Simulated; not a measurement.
## NiS2: how the energy converges with the cutoff

NiS2, P1, a = 4.077 Å, b = 5.258 Å, c = 5.305 Å, α, β, γ = 90.1°, 112.1°, 89.0°. The program: PBE, PAW, cutoff varied, Γ-centred 8×6×6 mesh on 6 atoms, Gaussian smearing 0.01 eV; no spin polarisation. Single points at one geometry with displaced atoms, the cutoff alone changed; ΔE is the energy at zero smearing over the run at 600 eV. The runs up to 350 eV lie under the cutoff recommended for these PAW datasets.

```tsv
cutoff (eV)	ΔE (meV/atom)
200	5115.07
250	?
300	108.99
350	8.51
420	1.16
```

Problem. Assume ΔE falls exponentially with the cutoff, fit y = ln ΔE against x, the cutoff in eV, to the other rows, and predict the missing value.

Solution. y = 8.540, 4.691, 2.141, 0.148. Means x = 317.5, y = 3.8800; Σ(Δx)² = 25675, ΣΔxΔy = -1001; the slope is their ratio. y = 16.26 − 0.03898 x, a factor of ten per 59 eV. At 250 eV this gives ΔE = 675.19 meV/atom. The run gave 853.26, a ratio of 0.79. Between neighbouring rows the decay runs from a factor of ten per 45 eV to one per 81 eV, so one exponential is only a rough guide. The fast fall gives way to a slow tail, so a fit to low cutoffs promises convergence too early.

This form isn't the usual stable structure of the compound.

Run times: 6 of the runs behind this (PBE single point; inputs of 6 atoms) needed 20 to 66 s of wall time each (median 29 s), on one thread (processor not recorded). The program was a development build.
